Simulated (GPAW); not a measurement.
A calculation with GPAW 26.7.0 of InRh (ASE script, structure typed inline):

run.py

```python
from ase import Atoms
from ase.dft.bandgap import bandgap
from ase.io import write
from ase.units import Bohr, GPa
from gpaw import GPAW, PW
from gpaw.elf import elf_from_dft_calculation

atoms = Atoms(['In', 'Rh'],
              cell=[[3.196, 0.0, 0.0],
                    [0.0, 3.196, 0.0],
                    [0.0, 0.0, 3.196]],
              scaled_positions=[[0.5, 0.5, 0.5],
                                [0.0, 0.0, 0.0]],
              pbc=True)

calc = GPAW(mode=PW(600),
            xc='PBE',
            kpts={'size': (8, 8, 8), 'gamma': True},
            occupations={'name': 'fermi-dirac', 'width': 0.05},
            nbands=25,
            convergence={'density': 1e-05, 'energy': 1e-05},
            maxiter=150,
            txt='gpaw.txt')
atoms.calc = calc
energy = atoms.get_potential_energy()
forces = atoms.get_forces()
stress = atoms.get_stress()
calc.write('gs.gpw')
write('result.traj', atoms)
print(f'Energy: {energy:.6f} eV')
print('Forces (eV/A):')
print(forces.round(4))
print('Stress (GPa):', (stress / GPa).round(3))
print('Fermi level:', round(calc.get_fermi_level(), 4), 'eV')
print(f'Gap: {bandgap(calc)[0]:.4f} eV, direct: {bandgap(calc, direct=True)[0]:.4f} eV')

# fields on the real-space grid
write('density.cube', atoms, data=calc.get_pseudo_density() * Bohr**3)
write('potential.cube', atoms, data=calc.get_electrostatic_potential())
write('elf.cube', atoms, data=elf_from_dft_calculation(calc).data)
```

Potentials or basis: GPAW PAW data sets (gpaw-data 1.2.1), pw.

Command:

```bash
$ OMP_NUM_THREADS=1 python run.py
```

Q: Write the same calculation in another form: cli, structure from a P1 CIF.

A: As run:

Contents of InRh.cif:

```cif
data_InRh
_cell_length_a 3.19600000
_cell_length_b 3.19600000
_cell_length_c 3.19600000
_cell_angle_alpha 90.00000000
_cell_angle_beta 90.00000000
_cell_angle_gamma 90.00000000
_space_group_name_H-M_alt 'P1'
_space_group_name_Hall 'P 1'
_space_group_IT_number 1
loop_
_space_group_symop_operation_xyz
'x,y,z'
loop_
_atom_site_label
_atom_site_type_symbol
_atom_site_symmetry_multiplicity
_atom_site_Wyckoff_symbol
_atom_site_fract_x
_atom_site_fract_y
_atom_site_fract_z
_atom_site_occupancy
In1 In 1 a 0.5000000000 0.5000000000 0.5000000000 1
Rh1 Rh 1 a 0.0000000000 0.0000000000 0.0000000000 1
```

Potentials or basis: GPAW PAW data sets (gpaw-data 1.2.1), pw.

Command:

```bash
$ OMP_NUM_THREADS=1 gpaw run InRh.cif -p 'mode=PW(600),xc=PBE,kpts={size:(8,8,8),gamma:True},occupations={name:fermi-dirac,width:0.05},nbands=25,convergence={density:1e-05,energy:1e-05},maxiter=150,txt=gpaw.txt' --properties efs -w gs.gpw
```

Both were run:

|  | ASE script, structure typed inline | cli, structure from a P1 CIF |
| --- | --- | --- |
| Pressure | 6.8 GPa | 6.8 GPa |
| Band gap on the k mesh | none (metal or under the smearing width) | none (metal or under the smearing width) |

Keys that steer only the numerical path or the files written may differ.

Of two timed runs behind this (PBE single point; inputs of 2 atoms), the shorter took 16 s of wall time and the longer 17 s, on one thread of Arm Neoverse V1. The hosts were shared with other jobs.
